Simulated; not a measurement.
## NiI2: which magnetic order is lowest?

```
CELL_PARAMETERS angstrom
3.89200 2.24705 13.08933
-1.94600 1.12352 6.54467
0.00000 -2.24705 6.54467
ATOMIC_POSITIONS crystal
Ni 0.00000 0.00000 0.00000
I 0.12500 0.25000 0.25000
I 0.37500 0.75000 0.75000
Ni 0.50000 0.00000 0.00000
I 0.62500 0.25000 0.25000
I 0.87500 0.75000 0.75000
```

Method: r2SCAN, PAW datasets, plane waves to 500 eV, 4×7×7 Γ-centred mesh, fermi-dirac occupations of width 0.050 eV. The atoms are fixed and numbered as listed; spin is collinear, without spin-orbit coupling.

The cycle has several fixed points for this cell. Moments (μB):

| state | Ni1 | Ni4 | other atoms together | size of the net moment a cell |
| --- | --- | --- | --- | --- |
| A | 1.44 | -1.44 | 0.00 | 0.00 |
| B | 1.44 | 1.44 | 0.76 | 4.00 |
| C | 0.00 | 0.00 | 0.00 | 0.00 |

Site moments are taken in small spheres that don't touch (radius about 0.4 of the atom's shortest bond), so those of the magnetic atoms read low, and they needn't add up to the net moment. State C was run without spin polarisation.

**Question.** Which state has the lowest energy at zero smearing, and how far up are the others?

**Answer.** State B (parallel moments) is lowest; A (antiparallel, compensated) lies 2.2 meV above it, C (without moments) lies 297 meV above it, all counted an atom of the cell.

**Question.** Which states have a gap on the mesh, and what pressure does each exert on this cell?

**Answer.** A: gap 1.03 eV, 0.1 GPa; B: gap 0.80 eV, 0.2 GPa; C: no gap, -2.9 GPa (positive in compression). Moments take up room: without them the pressure is lower, so that state wants a smaller cell.

**Question.** What do states B and A say about the exchange?

**Answer.** Between B and A the moments keep their size (1.44 against 1.44 μB in the mean), so the difference mostly measures the exchange between the flipped sites: the parallel order gains 7 meV for each Ni atom. The nearest flipped pair stands 3.89 Å apart. Flipped pairs are linked through I; the widest Ni–I–Ni angle among the nearer links is 89°, at 3.89 Å between the metal atoms.

**Question.** What does magnetism gain here?

**Answer.** 297 meV an atom of the cell, or 890 meV for each Ni atom, against state C, which has none. A run without spin would miss this and give wrong energies and forces. That state isn't the paramagnet, which keeps its moments, so this is no ordering energy.

The cell is that of a Crystallography Open Database entry, unchanged but doubled along one cell vector so that moments can oppose. Note on the entry: the entry's cell lengths or inner coordinates differ somewhat from later room-temperature determinations.

Caveats: only orders that fit this cell and collinear spins were tried, so the true order may need a larger cell or canted moments; atoms and cell are not relaxed, and each state would relax in its own way; the k mesh is coarse, so differences of a few meV are uncertain where a state is a metal; one start a pattern, so a lower state of the same pattern may exist; the nearest magnetic atoms form triangles, which frustrates antiparallel coupling, so the true order may be non-collinear or need another cell; the atoms stand off equilibrium, with forces up to 0.8 eV/Å.
